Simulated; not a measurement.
## SiF₄ on several surfaces: where does it stick?

Plane-wave DFT, PBE+D3(BJ), scalar-relativistic PAW potentials, cutoff 420 eV, no spin-orbit coupling; no spin polarisation. One SiF₄ on the relaxed slab of each surface, relaxed from 2 to 3 starts; the lowest end is kept. E_ads counts from the clean slab and the free molecule, negative is bound, no zero-point or thermal terms.

```tsv
surface	area per molecule (Å²)	slab thickness (Å)
Pt (Fm-3m)(111), top plane Pt	27	4.5
PtSe₂ (P-3m1)(001), top plane Se	49	2.6
HfO₂ (Fm-3m)(111), top plane O closed with OH	45	7.3
```

Task: Order the surfaces by binding, and say what becomes of the molecule.

Result:
| surface | E_ads (eV) | ends as | lowest atom over the slab (Å) |
| --- | --- | --- | --- |
| HfO₂ (Fm-3m)(111), top plane O closed with OH | -0.95 | one piece | -0.20 |
| Pt (Fm-3m)(111), top plane Pt | -0.40 | one piece | 3.26 |
| PtSe₂ (P-3m1)(001), top plane Se | -0.25 | one piece | 2.82 |

Task: What does that mean for selective growth or etching at 400 K?

Result: Where it stays in one piece the residence time is τ = 10⁻¹³ s × exp(−E_ads/k_BT): HfO₂ (Fm-3m)(111), top plane O closed with OH 10^-1 s, Pt (Fm-3m)(111), top plane Pt 10^-8 s, PtSe₂ (P-3m1)(001), top plane Se 10^-10 s. The spread of 0.70 eV between the strongest and the weakest surface is 20 k_BT, which favours HfO₂ (Fm-3m)(111), top plane O closed with OH. Selectivity in a process also hangs on barriers, coverage, defects and the groups that really cover the surface; few starts were tried, so lower ends can exist.

Spin-orbit coupling, left out, matters for the members with heavy elements. Spin was left out for Pt (Fm-3m)(111), top plane Pt, where a magnetic state may lie lower. Slabs are thin, meshes coarse (errors of a tenth or two of an eV), and their faces ideal or simply closed, not reconstructed as in a reactor.

Cost: about 630 core-minutes for the runs cited, on Intel Xeon Processor @ 2.70GHz, Intel Xeon Platinum 8488C (Sapphire Rapids), Intel Xeon 6975P-C (Granite Rapids) (shared hosts).